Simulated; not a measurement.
A run of the program is set up as follows.

Contents of input.yaml:

```yaml
crystal:
  lattice:
    - [5.12, 0.0, 0.0]
    - [0.0, 5.12, 0.0]
    - [0.0, 0.0, 5.12]
  atoms:
    - { symbol: Sn, position: [0.0, 0.0, 0.0] }
    - { symbol: Sr, position: [0.5, 0.5, 0.0] }
    - { symbol: Sr, position: [0.5, 0.0, 0.5] }
    - { symbol: Sr, position: [0.0, 0.5, 0.5] }
    - { symbol: O, position: [0.5, 0.5, 0.5] }
hamiltonian:
  xc: rpbe
  pseudopotentials: { kind: paw }
  dispersion: d3bj
kpoints:
  mp_grid: { grid: [5, 5, 5] }
scf:
  occupations: { method: fermi_dirac, width: 0.05 }
output:
  forces: true
  stress: true
relax:
  f_tol: 0.01
  max_steps: 40
  cell: { stress_tol: 0.05 }
```

Potentials or basis: built-in PAW.

Launch:

```bash
$ dft run input.yaml --threads 2 --pin off --max-ram 5632MiB --backend cpu --events-out ev --progress --plain --runs-dir out
```

(1) What does it give for the relaxed volume?

(2) What does it give for the band gap on the k mesh?

Results:

(1) 20.97 Å³/atom.

(2) none (metal or under the smearing width).

Caveat: the volume moved by over 15 %; the volume moved by -22 % from the deposited cell, more than functionals usually miss; pairwise dispersion overbinds metals, which lowers pressure and volume; the PAW data sets come from PBE, with cores solved anew for the run's functional, which leaves a small shift of forces and pressure.

Run time: the RPBE+D3(BJ) cell relaxation behind this (5 atoms in its input) took 26 s of wall time on 2 threads of Intel Xeon at 2.5 GHz (Skylake/Cascade Lake), with a peak memory of 0.43 GiB. The host was shared with other jobs. The program was a development build.
